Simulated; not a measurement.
**Two inputs for KBr with Cs replacing K**

This input was run with an electronic-structure code:

```yaml
crystal:
  lattice:
    - [0.0, 8.086998, 8.086998]
    - [8.086998, 0.0, 8.086998]
    - [8.086998, 8.086998, 0.0]
  atoms:
    - { symbol: Cs, position: [0.0, 0.0, 0.0] }
    - { symbol: K, position: [0.5, 0.0, 0.0] }
    - { symbol: K, position: [0.0, 0.5, 0.0] }
    - { symbol: K, position: [0.0, 0.0, 0.5] }
    - { symbol: K, position: [0.25, 0.25, 0.25] }
    - { symbol: K, position: [0.5, 0.5, 0.0] }
    - { symbol: K, position: [0.5, 0.0, 0.5] }
    - { symbol: K, position: [0.75, 0.25, 0.25] }
    - { symbol: K, position: [0.0, 0.5, 0.5] }
    - { symbol: K, position: [0.25, 0.75, 0.25] }
    - { symbol: K, position: [0.25, 0.25, 0.75] }
    - { symbol: K, position: [0.5, 0.5, 0.5] }
    - { symbol: K, position: [0.75, 0.75, 0.25] }
    - { symbol: K, position: [0.75, 0.25, 0.75] }
    - { symbol: K, position: [0.25, 0.75, 0.75] }
    - { symbol: K, position: [0.75, 0.75, 0.75] }
    - { symbol: Br, position: [0.125, 0.125, 0.125] }
    - { symbol: Br, position: [0.625, 0.125, 0.125] }
    - { symbol: Br, position: [0.125, 0.625, 0.125] }
    - { symbol: Br, position: [0.125, 0.125, 0.625] }
    - { symbol: Br, position: [0.375, 0.375, 0.375] }
    - { symbol: Br, position: [0.625, 0.625, 0.125] }
    - { symbol: Br, position: [0.625, 0.125, 0.625] }
    - { symbol: Br, position: [0.875, 0.375, 0.375] }
    - { symbol: Br, position: [0.125, 0.625, 0.625] }
    - { symbol: Br, position: [0.375, 0.875, 0.375] }
    - { symbol: Br, position: [0.375, 0.375, 0.875] }
    - { symbol: Br, position: [0.625, 0.625, 0.625] }
    - { symbol: Br, position: [0.875, 0.875, 0.375] }
    - { symbol: Br, position: [0.875, 0.375, 0.875] }
    - { symbol: Br, position: [0.375, 0.875, 0.875] }
    - { symbol: Br, position: [0.875, 0.875, 0.875] }
kpoints:
  mp_grid: { grid: [2, 2, 2] }
scf:
  occupations: { method: fermi_dirac, width: 0.01 }
  max_iter: 75
hamiltonian:
  xc: pbe
  pseudopotentials: { kind: paw }
output:
  forces: true
  stress: true
  populations: true
  efg:
    quadrupole_moments_barn: { Cs: -0.00343, K: 0.0603, Br: 0.2579 }
    contact_densities: true
total_charge: 6
```

It converged. Of its output the block on the nuclei alone is shown, without the SCF iterations, energies, forces and stress (one atom of each set):

```
--- PAW observables at the nuclei: V_zz in 10²¹ V/m², potentials from the cell's mean, atoms counted from 1 ---
  atom   1  Cs V_zz =    +0.000000   η = 0.0000   by run symmetry: forbidden   C_q = -0.0000 MHz
            electrostatic potential = -9372.448754 V   contact ρ = 1900603.874238 e/Å³
  atom   2  K  V_zz =    -0.015756   η = 0.4419   by run symmetry: allowed   C_q = -0.0230 MHz
            electrostatic potential = -2063.703303 V   contact ρ = 34766.439168 e/Å³
  atom   5  K  V_zz =    -0.000000   η = 0.0000   by run symmetry: forbidden   C_q = -0.0000 MHz
            electrostatic potential = -2063.724113 V   contact ρ = 34766.446486 e/Å³
  atom   8  K  V_zz =    +0.053488   η = 0.0000   by run symmetry: allowed   C_q = +0.0780 MHz
            electrostatic potential = -2063.684847 V   contact ρ = 34766.442979 e/Å³
  atom  12  K  V_zz =    +0.000000   η = 0.0000   by run symmetry: forbidden   C_q = +0.0000 MHz
            electrostatic potential = -2063.688318 V   contact ρ = 34766.453663 e/Å³
  atom  17  Br V_zz =    -1.974711   η = 0.0000   by run symmetry: allowed   C_q = -12.3143 MHz
            electrostatic potential = -4904.871253 V   contact ρ = 293244.032082 e/Å³
  atom  21  Br V_zz =    +1.089510   η = 0.0000   by run symmetry: allowed   C_q = +6.7942 MHz
            electrostatic potential = -4904.838093 V   contact ρ = 293244.056210 e/Å³
```

(1) Can these gradients be trusted, and how do they compare with a run on standard settings?

## Answers

(1) No. Against the standard input the change is `total_charge`: not typed → 6; `scf.max_iter`: not typed → 75. A site carries the number of its first atom; V_zz in 10²¹ V/m².

| site | V_zz standard | η standard | V_zz here | η here |
| --- | --- | --- | --- | --- |
| Cs | 0.00 | – | 0.00 | – |
| K2 | 0.020 | 0.90 | -0.016 | 0.44 |
| K8 | 0.054 | 0.00 | 0.053 | 0.00 |
| Br17 | -1.92 | 0.00 | -1.97 | 0.00 |
| Br21 | -0.068 | 0.00 | 1.09 | 0.00 |

The largest change of V_zz along a kept axis is on Br21, from -0.068 to 1.09. V_zz changes sign on Br21 (same axis). On K2 the largest principal value lies along another axis in the second run, so the two V_zz can't be compared directly. Other sites without a gradient aren't listed. The changed cell holds a charge of +6 on a uniform background, so it isn't the same centre. The gap no longer holds the Fermi energy in the changed run, so its gradients also hang on the k-mesh and the smearing. SCF iterations: 6 and 10. The changed input holds a charge that the system can't hold, so its numbers aren't properties of the crystal.

On the reference run: The defect repeats with the cell of 32 atoms, so it feels its images: sites between two images don't show the values beside a lone defect, and zeros or small values of η there can come from the images' arrangement. Without spin–orbit coupling (the program notes it for Cs) the gradients can shift by some per cent, and by up to a factor of two, as the program warns. The neighbours have not yet relaxed around the defect (largest force 0.24 eV/Å), so a real crystal will differ.

Of two timed runs behind this (inputs of 32 atoms), the shorter needed 16 s of wall time and the longer 18 s, on one thread of AMD EPYC 9B45 (Zen 5). Launch command: `dft run input.yaml --threads 1 --pin off --max-ram 3072MiB --backend cpu --events-out ev --progress --plain --runs-dir out`. The hosts were shared with other jobs. The program was a development build.
